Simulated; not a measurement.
The system is SnS.

```
Sn S
1.0
     0.00000    3.26514    3.26514
     3.26514    0.00000    3.26514
     3.26514    3.26514    0.00000
Sn S
1 1
Direct
  0.00000 0.00000 0.00000
  0.25000 0.25000 0.25000
```

Measurements of this composition are mostly on another form, of space group No. 62.

* Program: an electronic-structure code
* Task: relaxation of cell and atoms
* Functional: LDA
* Potentials or basis: all-electron LAPW, scalar-relativistic
* Basis error allowed: 0.001 eV/atom
* k mesh: 7 × 7 × 7
* Occupations: fermi-dirac, width 0.05 eV
* Spin: no spin polarisation

At the start: volume 34.81 Å³/atom.

Problem. How do energy, volume and symmetry change on relaxing?

Solution. Over 5 steps the energy falls by 27.2 meV/atom and the volume is 31.95 Å³/atom (-8.2 %); space group F-43m (No. 216, to 0.05 Å).

The path:
```
step  energy change (eV)  largest force (eV/Å)  volume (Å³)
   1              0.0000                0.0000        69.62
   2             -0.0516                0.0000        62.69
   3             -0.0544                0.0000        64.04
   4             -0.0544                0.0000        63.90
   5             -0.0544                0.0000        63.90
```

Final structure:
```
Sn S
1.0
     0.00000    3.17322    3.17322
     3.17322    0.00000    3.17322
     3.17322    3.17322    0.00000
Sn S
1 1
Cartesian
  0.0000 0.0000 0.0000
  1.5866 1.5866 1.5866
```

The LDA cell relaxation behind this (2 atoms in its input) took 23 s on one thread of Arm Neoverse V2, with a peak memory of 0.26 GiB. Command: `dft run input.yaml --threads 1 --pin off --max-ram 3072MiB --backend cpu --events-out ev --progress --plain --runs-dir out`. The host was shared, and the program was a development build.
